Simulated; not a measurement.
Input, command and steps of a relaxation.

```yaml
crystal:
  lattice:
    - [0.0, 4.0038096958, 4.0038096958]
    - [4.0038096958, 0.0, 4.0038096958]
    - [4.0038096958, 4.0038096958, 0.0]
  atoms:
    - { symbol: Co, position: [0.25, 0.25, 0.25], spin: 2.54 }
    - { symbol: Co, position: [0.0, 0.0, 0.0], spin: 2.54 }
    - { symbol: Ni, position: [0.625, 0.125, 0.625], spin: -0.94 }
    - { symbol: Ni, position: [0.625, 0.625, 0.125], spin: -0.94 }
    - { symbol: Ni, position: [0.125, 0.625, 0.625], spin: -0.94 }
    - { symbol: Ni, position: [0.625, 0.625, 0.625], spin: -0.94 }
    - { symbol: O, position: [0.8512159211, 0.3829280263, 0.3829280263] }
    - { symbol: O, position: [0.3829280263, 0.3829280263, 0.3829280263] }
    - { symbol: O, position: [0.8670719737, 0.3987840789, 0.8670719737] }
    - { symbol: O, position: [0.8670719737, 0.8670719737, 0.3987840789] }
    - { symbol: O, position: [0.3829280263, 0.3829280263, 0.8512159211] }
    - { symbol: O, position: [0.3829280263, 0.8512159211, 0.3829280263] }
    - { symbol: O, position: [0.3987840789, 0.8670719737, 0.8670719737] }
    - { symbol: O, position: [0.8670719737, 0.8670719737, 0.8670719737] }
basis:
  ecutwfc: 420
kpoints:
  mp_grid: { grid: [8, 8, 8] }
hamiltonian:
  xc: pbe
scf:
  occupations: { method: gaussian, width: 0.1 }
output:
  forces: true
  stress: true
  eigenvalues: true
  populations: true
magnetization:
  spin_polarized: true
relax:
  adjacent_minimum: "off"
  f_tol: 0.01
  max_steps: 30
```

```bash
dft run input.yaml --threads 4 --pin off --max-ram 9216MiB --backend cpu --events-out ev --progress --plain --runs-dir out
```

Theory: DFT PBE, scalar-relativistic, plane waves, PAW.

The volume is held at 0.94 times that of the relaxed cell.

Of 3 frames 3 are shown, positions in Å and forces in eV/Å; the SCF threshold varies from step to step.

```xyz
14
Lattice="0.0000 4.0038 4.0038 4.0038 0.0000 4.0038 4.0038 4.0038 0.0000" Properties=species:S:1:pos:R:3:forces:R:3 pbc="T T T" step=1 free_energy_over_end_meV_per_atom=0.03
Co    2.0019    2.0019    2.0019    0.0000    0.0000    0.0000
Co    0.0000    0.0000    0.0000    0.0000    0.0000    0.0000
Ni    3.0029    5.0048    3.0029    0.0000    0.0000    0.0000
Ni    3.0029    3.0029    5.0048    0.0000    0.0000    0.0000
Ni    5.0048    3.0029    3.0029    0.0000    0.0000    0.0000
Ni    5.0048    5.0048    5.0048    0.0000    0.0000    0.0000
O     3.0663    4.9413    4.9413   -0.0257    0.0257    0.0257
O     3.0663    3.0663    3.0663   -0.0257   -0.0257   -0.0257
O     5.0682    6.9432    5.0682   -0.0257    0.0257   -0.0257
O     5.0682    5.0682    6.9432   -0.0257   -0.0257    0.0257
O     4.9413    4.9413    3.0663    0.0257    0.0257   -0.0257
O     4.9413    3.0663    4.9413    0.0257   -0.0257    0.0257
O     6.9432    5.0682    5.0682    0.0257   -0.0257   -0.0257
O     6.9432    6.9432    6.9432    0.0257    0.0257    0.0257
14
Lattice="0.0000 4.0038 4.0038 4.0038 0.0000 4.0038 4.0038 4.0038 0.0000" Properties=species:S:1:pos:R:3:forces:R:3 pbc="T T T" step=2 free_energy_over_end_meV_per_atom=0.01
Co    2.0019    2.0019    2.0019    0.0000    0.0000    0.0000
Co    0.0000    0.0000    0.0000    0.0000    0.0000    0.0000
Ni    3.0029    5.0048    3.0029    0.0000    0.0000    0.0000
Ni    3.0029    3.0029    5.0048    0.0000    0.0000    0.0000
Ni    5.0048    3.0029    3.0029    0.0000    0.0000    0.0000
Ni    5.0048    5.0048    5.0048    0.0000    0.0000    0.0000
O     3.0660    4.9416    4.9416   -0.0177    0.0177    0.0177
O     3.0660    3.0660    3.0660   -0.0177   -0.0177   -0.0177
O     5.0679    6.9435    5.0679   -0.0177    0.0177   -0.0177
O     5.0679    5.0679    6.9435   -0.0177   -0.0177    0.0177
O     4.9416    4.9416    3.0660    0.0177    0.0177   -0.0177
O     4.9416    3.0660    4.9416    0.0177   -0.0177    0.0177
O     6.9435    5.0679    5.0679    0.0177   -0.0177   -0.0177
O     6.9435    6.9435    6.9435    0.0177    0.0177    0.0177
14
Lattice="0.0000 4.0038 4.0038 4.0038 0.0000 4.0038 4.0038 4.0038 0.0000" Properties=species:S:1:pos:R:3:forces:R:3 pbc="T T T" step=3 free_energy_over_end_meV_per_atom=0.00
Co    2.0019    2.0019    2.0019    0.0000    0.0000    0.0000
Co    0.0000    0.0000    0.0000    0.0000    0.0000    0.0000
Ni    3.0029    5.0048    3.0029    0.0000    0.0000    0.0000
Ni    3.0029    3.0029    5.0048    0.0000    0.0000    0.0000
Ni    5.0048    3.0029    3.0029    0.0000    0.0000    0.0000
Ni    5.0048    5.0048    5.0048    0.0000    0.0000    0.0000
O     3.0652    4.9425    4.9425   -0.0001    0.0001    0.0001
O     3.0652    3.0652    3.0652   -0.0001   -0.0001   -0.0001
O     5.0671    6.9444    5.0671   -0.0001    0.0001   -0.0001
O     5.0671    5.0671    6.9444   -0.0001   -0.0001    0.0001
O     4.9425    4.9425    3.0652    0.0001    0.0001   -0.0001
O     4.9425    3.0652    4.9425    0.0001   -0.0001    0.0001
O     6.9444    5.0671    5.0671    0.0001   -0.0001   -0.0001
O     6.9444    6.9444    6.9444    0.0001    0.0001    0.0001
```

The run took 66 s on 4 threads of Arm Neoverse V1 (shared host), peak memory 1 GiB.